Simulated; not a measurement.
Input and command of a calculation (plane waves; scalar-relativistic PAW potentials unless the input names others):

```yaml
crystal:
  lattice:
    - [-5.7279123196, 5.7279123196, -5.7279123196]
    - [-5.7279123196, -5.7279123196, 5.7279123196]
    - [5.7279123196, 5.7279123196, 5.7279123196]
  atoms:
    - { symbol: Al, position: [0.7403840008, 0.7404028192, 0.4902900186], spin: 0.2 }
    - { symbol: Al, position: [0.4995032612, -3.36562e-05, 0.4993279472] }
    - { symbol: Al, position: [0.4994280963, 0.749331225, 0.7496843604] }
    - { symbol: Al, position: [0.2503299599, 0.2503309058, 0.4996799567] }
    - { symbol: Al, position: [0.2596753932, 2.31054e-05, 0.7497999742], spin: 0.2 }
    - { symbol: Al, position: [0.2503667372, 0.749878571, 0.0002634267] }
    - { symbol: Al, position: [4.03384e-05, 0.499501181, 0.4993207288] }
    - { symbol: Al, position: [-1.07544e-05, 0.2594511021, 0.7497758221], spin: 0.2 }
    - { symbol: Al, position: [1.6253e-05, -7.7891e-06, 0.0093773487], spin: 0.2 }
    - { symbol: Al, position: [-9.72522e-05, 0.749297955, 0.2492718264] }
    - { symbol: Al, position: [0.749557783, 0.499398236, 0.7496500994] }
    - { symbol: Al, position: [0.7498661754, 0.2504202756, 0.0002900131] }
    - { symbol: Al, position: [0.7495247511, -5.28552e-05, 0.2491148221] }
    - { symbol: Al, position: [0.5005848017, 0.5005519016, -0.0001088549] }
    - { symbol: Al, position: [0.5003751463, 0.249755717, 0.2502262246] }
    - { symbol: Al, position: [0.2500731653, 0.5005306441, 0.2502509832] }
    - { symbol: Se, position: [-1.36977e-05, -9.5451e-05, 0.7497873412], spin: 0.2 }
    - { symbol: As, position: [0.748806407, 0.2488671269, 0.7498457667] }
    - { symbol: As, position: [0.7487232621, -0.0001004335, -0.0014910535] }
    - { symbol: As, position: [0.499971897, 0.4998062386, 0.7497043204] }
    - { symbol: As, position: [0.500024388, 0.2512052292, 0.001059581] }
    - { symbol: As, position: [0.499974885, -0.000184473, 0.2497444464] }
    - { symbol: As, position: [0.2489003399, 0.748788102, 0.7498246187] }
    - { symbol: As, position: [0.2512019817, 0.5000370754, 0.0009266343] }
    - { symbol: As, position: [0.251203918, 0.2512097384, 0.2498825881] }
    - { symbol: As, position: [0.248798675, -0.0001625002, 0.4985176721] }
    - { symbol: As, position: [-5.77307e-05, 0.7487677464, -0.0012815347] }
    - { symbol: As, position: [3.84947e-05, 0.499871953, 0.2497714469] }
    - { symbol: As, position: [-9.30122e-05, 0.2488493257, 0.4985556117] }
    - { symbol: As, position: [0.7511713794, 0.7511608361, 0.249803266] }
    - { symbol: As, position: [0.7510381406, 0.4997658451, 0.5006917786] }
    - { symbol: As, position: [0.4998671054, 0.7510488801, 0.500852081] }
  host:
    lattice:
      - [0.0, 2.8639561598, 2.8639561598]
      - [2.8639561598, 0.0, 2.8639561598]
      - [2.8639561598, 2.8639561598, 0.0]
    atoms:
      - { symbol: Al, position: [0.0, 0.0, 0.0] }
      - { symbol: As, position: [0.75, 0.75, 0.75] }
basis:
  ecutwfc: "120 eV"
  xc_grid: 2
kpoints:
  mp_grid: { grid: [2, 2, 2], shift: [0.5, 0.5, 0.5] }
hamiltonian:
  xc: pbe
scf:
  occupations: { method: gaussian, width: 0.01 }
  max_iter: 50
output:
  forces: true
  eigenvalues: true
magnetization:
  spin_polarized: true
```

```bash
dft run input.yaml --threads 4 --pin off --max-ram 10240MiB --backend cpu --events-out ev --progress --plain --runs-dir out
```

Abridged log:
```
Basis set: ecut = 120 eV, 2243 PW (Γ), exchange–correlation on 72×72×72 points (8 copies of the dense FFT grid, shifted against one another)
Bands: 177, of which v1, the nominal top of the filled ones, is band 145 counted from 1 (144 counted from 0)
Symmetry: 1 space group operations
k-points: 4 of 8 (time reversal used)
SCF iter   1: F=—  HF=-86255.480857 eV  |F-HF|=—  |Δ(HF+E_count)|=         —  Δρ=7.45e-2 (↑7.45e-2 ↓7.33e-2) dr2=9.94e1  dr2_m=6.48e-2  M=0.500 μB ∫|m|=0.530 μB  β_m=0.30  ethr=3.10e-3  ⟨swp⟩=6.0  Hψ=4705  notcnv=0  defer=57
spin=Collinear: Resta preconditioning applied to the charge; magnetization (m = ρ↑ − ρ↓) channel mixes plain (no charge-response kernel on spin).
SCF iter   2: F=—  HF=-86090.734873 eV  |F-HF|=—  |Δ(HF+E_count)|=    1.65e2  Δρ=5.11e-2 (↑5.11e-2 ↓5.03e-2) dr2=4.48e1  dr2_m=3.23e-2  M=0.500 μB ∫|m|=0.526 μB  β_m=0.30  ethr=3.10e-3  ⟨swp⟩=2.8  Hψ=2858  notcnv=0  defer=202
SCF iter   3: F=—  HF=-85984.268601 eV  |F-HF|=—  |Δ(HF+E_count)|=    1.06e2  Δρ=2.09e-2 (↑2.09e-2 ↓2.01e-2) dr2=1.49e1  dr2_m=1.50e-2  M=0.500 μB ∫|m|=0.505 μB  β_m=0.30  ethr=3.10e-3  ⟨swp⟩=3.8  Hψ=3426  notcnv=0  defer=202
SCF iter   4: F=—  HF=-85977.572346 eV  |F-HF|=—  |Δ(HF+E_count)|=    6.70e0  Δρ=6.86e-3 (↑6.37e-3 ↓6.86e-3) dr2=8.29e-1  dr2_m=6.92e-3  M=0.500 μB ∫|m|=0.504 μB  β_m=0.30  ethr=3.10e-3  ⟨swp⟩=3.2  Hψ=2396  notcnv=0  defer=202
SCF iter   5: F=—  HF=-85977.004112 eV  |F-HF|=—  |Δ(HF+E_count)|=   5.68e-1  Δρ=1.95e-3 (↑1.84e-3 ↓1.95e-3) dr2=1.21e-1  dr2_m=3.58e-3  M=0.500 μB ∫|m|=0.505 μB  β_m=0.30  ethr=2.87e-4  ⟨swp⟩=3.2  Hψ=2756  notcnv=0  defer=200
SCF iter   6: F=—  HF=-85977.004982 eV  |F-HF|=—  |Δ(HF+E_count)|=   8.70e-4  Δρ=7.17e-4 (↑7.10e-4 ↓7.17e-4) dr2=1.69e-2  dr2_m=1.85e-3  M=0.500 μB ∫|m|=0.505 μB  β_m=0.30  ethr=4.19e-5  ⟨swp⟩=3.0  Hψ=1840  notcnv=0  defer=200
SCF iter   7: F=—  HF=-85977.001145 eV  |F-HF|=—  |Δ(HF+E_count)|=   3.84e-3  Δρ=4.62e-4 (↑4.48e-4 ↓4.62e-4) dr2=4.32e-3  dr2_m=9.33e-4  M=0.500 μB ∫|m|=0.505 μB  β_m=0.30  ethr=5.85e-6  ⟨swp⟩=2.8  Hψ=1822  notcnv=0  defer=200
SCF iter   8: F=—  HF=-85977.002650 eV  |F-HF|=—  |Δ(HF+E_count)|=   1.51e-3  Δρ=2.91e-4 (↑2.87e-4 ↓2.91e-4) dr2=4.49e-4  dr2_m=4.72e-4  M=0.500 μB ∫|m|=0.506 μB  β_m=0.30  ethr=1.50e-6  ⟨swp⟩=2.8  Hψ=1739  notcnv=0  defer=200
Mixer restart at iter 8: flushing history
spin-set hold released at iteration 8 (site moments contracting): the magnetisation degrees of freedom join the quasi-Newton model from the next iteration; the mixer history was flushed
SCF iter   9: F=—  HF=-85977.002872 eV  |F-HF|=—  |Δ(HF+E_count)|=   2.22e-4  Δρ=2.12e-4 (↑2.08e-4 ↓2.12e-4) dr2=2.72e-4  dr2_m=2.43e-4  M=0.500 μB ∫|m|=0.506 μB  β_m=0.65  ethr=1.56e-7  ⟨swp⟩=2.0  Hψ=1676  notcnv=0  defer=200
SCF iter  10: F=—  HF=-85977.003369 eV  |F-HF|=—  |Δ(HF+E_count)|=   4.96e-4  Δρ=2.76e-5 (↑2.76e-5 ↓2.52e-5) dr2=2.05e-5  dr2_m=1.64e-6  M=0.500 μB ∫|m|=0.507 μB  β_m=0.78  ethr=9.42e-8  ⟨swp⟩=2.0  Hψ=1774  notcnv=0  defer=200
SCF iter  11: F=—  HF=-85976.987792 eV  |F-HF|=—  |Δ(HF+E_count)|=   1.56e-2  Δρ=1.38e-5 (↑1.38e-5 ↓1.26e-5) dr2=9.29e-6  dr2_m=1.14e-7  M=0.500 μB ∫|m|=0.507 μB  β_m=0.89  ethr=7.08e-9  ⟨swp⟩=2.2  Hψ=2476  notcnv=0  defer=200
SCF iter  12: F=—  HF=-85976.987797 eV  |F-HF|=—  |Δ(HF+E_count)|=   4.50e-6  Δρ=3.02e-6 (↑2.63e-6 ↓3.02e-6) dr2=4.45e-7  dr2_m=9.16e-9  M=0.500 μB ∫|m|=0.507 μB  β_m=0.88  ethr=3.21e-9  ⟨swp⟩=2.0  Hψ=1728  notcnv=0  defer=200
SCF iter  13: F=—  HF=-85976.987797 eV  |F-HF|=—  |Δ(HF+E_count)|=   2.18e-8  Δρ=1.53e-6 (↑1.53e-6 ↓1.18e-6) dr2=5.20e-8  dr2_m=4.15e-9  M=0.500 μB ∫|m|=0.507 μB  β_m=0.90  ethr=3.46e-11  ⟨swp⟩=12.0  Hψ=5428  notcnv=0
SCF iter  14: F=—  HF=-85976.987797 eV  |F-HF|=—  |Δ(HF+E_count)|=   2.50e-9  Δρ=4.47e-7 (↑4.47e-7 ↓4.46e-7) dr2=8.65e-9  dr2_m=3.80e-10  M=0.500 μB ∫|m|=0.507 μB  β_m=0.94  ethr=1.80e-11  ⟨swp⟩=3.0  Hψ=3101  notcnv=0
SCF iter  15: F=-85976.987797 eV  HF=-85976.987797 eV  |F-HF|=2.91e-11  |Δ(HF+E_count)|=   1.40e-9  Δρ=1.24e-7 (↑1.24e-7 ↓9.42e-8) dr2=4.63e-10  dr2_m=1.65e-11  M=0.500 μB ∫|m|=0.507 μB  ethr=2.99e-12  ⟨swp⟩=2.0  Hψ=2605  notcnv=0
SCF 1 converged in 15 iterations: F = -85976.987797 eV  dr2 = 4.63e-10
SCF converged after 15 iterations
Magnetization: 0.4999 μB (144.7499 up, 144.2501 down)
Absolute magnetization: 0.4951 μB (∫|ρ↑−ρ↓|, with the PAW one-centre terms)
Spin contamination: 0.0002 ħ² per cell (⟨S²⟩ above its minimum at these occupations)
Per-site moments (μB) at R_I (Å): [(0.01153542, 1.01405450), (0.00524860, 1.02126587), (0.00523998, 1.02128734), (0.00522679, 1.02129595), (0.01150996, 1.01411802), (0.00523128, 1.02123486), (0.00524140, 1.02126623), (0.01154028, 1.01431315), (0.01150645, 1.01427572), (0.00524605, 1.02120130), (0.00522479, 1.02137763), (0.00525610, 1.02126679), (0.00524773, 1.02134013), (0.00524638, 1.02127949), (0.00524673, 1.02121507), (0.00525214, 1.02122339), (0.01262199, 1.06212314), (0.00994091, 1.01443256), (0.00994937, 1.01430567), (0.01209430, 1.02193391), (0.00996195, 1.01414021), (0.01208989, 1.0216 ...
Free energy (F): -85976.987797 eV
Harris-Foulkes:  -85976.987797 eV  (|F-HF|=2.91e-11)
Internal energy: -85976.985867 eV  (E = F + TS)
E sigma→0 (E₀):  -85976.986832 eV
Entropy (-TS):   -0.001930 eV (-0.060 meV/atom)
Fermi energy:    7.788784 eV
--- Forces (eV/Å), atoms counted from 1 ---
  atom   1  Al     0.18381209    -0.18577319    -0.18895057
  atom   2  Al    -0.04791875    -0.05591323    -0.04732520
  atom   3  Al     0.05717531     0.04827067    -0.04722916
  atom   4  Al    -0.05670647     0.04976897     0.04862089
  atom   5  Al    -0.18099733     0.18322620    -0.18400648
  atom   6  Al    -0.04968578     0.05544167     0.04718469
  atom   7  Al    -0.04721598    -0.04811528    -0.05571144
  atom   8  Al    -0.18484027    -0.18654677     0.18595306
  atom   9  Al     0.18537391     0.18504157     0.18481866
  atom  10  Al     0.04479522     0.04680816    -0.05436356
  atom  11  Al     0.05677696    -0.04899070     0.05113450
  atom  12  Al    -0.04995673     0.04807233     0.05429948
  atom  13  Al     0.05055159    -0.05328904     0.05072614
  atom  14  Al    -0.05614124    -0.04951610    -0.04876139
  atom  15  Al     0.04478271     0.05518348    -0.04543785
  atom  16  Al     0.04967194    -0.04759761     0.05319869
  atom  17  Se    -0.00367157    -0.00061390    -0.00080732
  atom  18  As    -0.20842112     0.00757930    -0.02097156
  atom  19  As    -0.00701998     0.21775348    -0.00558076
  atom  20  As    -0.00618653    -0.00389279     0.01295114
  atom  21  As     0.00857486    -0.01338560    -0.22561571
  atom  22  As    -0.00690511    -0.00908700     0.01241783
  atom  23  As    -0.20544295    -0.01461249     0.00795854
  atom  24  As     0.01888489    -0.20833867    -0.01357488
  atom  25  As     0.22021470    -0.00963508    -0.02178337
  atom  26  As     0.00211245     0.20990093     0.02005232
  atom  27  As    -0.01666063    -0.01469808     0.19760353
  atom  28  As     0.00126375    -0.01166358     0.00749216
  atom  29  As     0.01186006     0.02169907     0.19981075
  atom  30  As     0.20822411     0.00451174    -0.00149906
  atom  31  As    -0.00584244    -0.19278385     0.03202746
  atom  32  As    -0.01036464     0.02134123    -0.20442311
```

Question: What is wrong with this input?

Answer: The fault is a cutoff far too low (basis.ecutwfc: 420 → "120 eV", the first being the value of the sound run). Setting it back cures it. The log, from which this was withheld above, says: «Warning: basis.ecutwfc = 120 eV is below the records' recommended 420 eV, and the density's cutoff is lower with it unless basis.ecutrho_ratio is high enough to keep the records' density cutoff: compare with a run at a higher cutoff» The run converged all the same, with an energy at zero smearing 29.7 eV/atom above the reference's, largest force 0.322 eV/Å, no gap on the mesh, so convergence alone doesn't show that an input is right. A reference run on usual settings, whose relaxation ended at this geometry, converged, and the end of its own relaxation has largest force 0.007 eV/Å, no gap on the mesh.

The run took 14 s on 4 threads of Arm Neoverse V2, with other jobs on the host, peak memory 0.75 GiB.